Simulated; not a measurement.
CuF2:

```xyz
3
Lattice="3.7470 0.0000 0.0000 0.0000 3.7470 0.0000 0.0000 0.0000 3.6073" Properties=species:S:1:pos:R:3 pbc="T T T"
Cu    0.0000    0.0000    0.0000
F     0.0000    1.8735    0.0000
F     1.8735    0.0000    0.0000
```

The cell comes from a database or a generator and needn't be the stable form of this composition.

- Program: an electronic-structure code
- Task: relaxation of cell and atoms
- Functional: PBEsol
- Dispersion: D3(BJ)
- Potentials or basis: built-in PAW
- Cutoff: 420 eV (not typed: the program's choice for these potentials)
- k mesh: 7 × 7 × 7
- Occupations: fermi-dirac, width 0.05 eV
- Spin: no spin polarisation

At the start: volume 16.88 Å³/atom.

Task: How do energy, volume and symmetry change on relaxing?

Result: It ends after 17 steps and the volume is 13.75 Å³/atom (-18.6 %); space group P4/mmm (No. 123, to 0.05 Å).

Step by step:
```csv
step,energy change (eV),largest force (eV/Å),volume (Å³)
1,0.0000,0.0000,50.65
2,-0.0282,0.0000,49.05
3,-0.0549,0.0000,46.09
4,-0.0598,0.0000,45.29
5,-0.0719,0.0000,43.00
6,-0.0710,0.0000,43.23
7,-0.0704,0.0000,43.36
8,-0.0599,0.0000,43.36
9,-0.0712,0.0000,40.88
10,-0.0703,0.0000,41.46
11,-0.0690,0.0000,41.87
12,-0.0642,0.0000,41.87
13,-0.0671,0.0000,41.30
14,-0.0667,0.0000,41.40
15,-0.0649,0.0000,41.40
16,-0.0657,0.0000,41.24
17,-0.0649,0.0000,41.24
```

Final structure:
```
Cu F
1.0
     3.68171    0.00000    0.00000
     0.00000    3.68171    0.00000
     0.00000    0.00000    3.04220
Cu F
1 2
Cartesian
  0.0000 0.0000 0.0000
  0.0000 1.8409 0.0000
  1.8409 0.0000 0.0000
```

Caveat: the volume moved by over 15 %; the plane-wave basis is chosen anew once the cell has moved, so the energies of steps on either side of that aren't comparable; the pressure holds a Pulay correction of +0.7 GPa for the finite cutoff; an odd number of electrons without spin polarisation forces a metal; a magnetic or distorted state may lie lower; the run has no spin polarisation; pairwise dispersion overbinds metals, which lowers pressure and volume; the PAW data sets come from PBE, with cores solved anew for the run's functional, which leaves a small shift of forces and pressure.

The PBEsol+D3(BJ) cell relaxation behind this (3 atoms in its input) took 46 s on 2 threads of Intel Xeon at 2.5 GHz (Skylake/Cascade Lake), with a peak memory of 0.39 GiB. Launch command: `dft run input.yaml --threads 2 --pin off --max-ram 5632MiB --backend cpu --events-out ev --progress --plain --runs-dir out`. The host was shared with other jobs. The program was a development build.
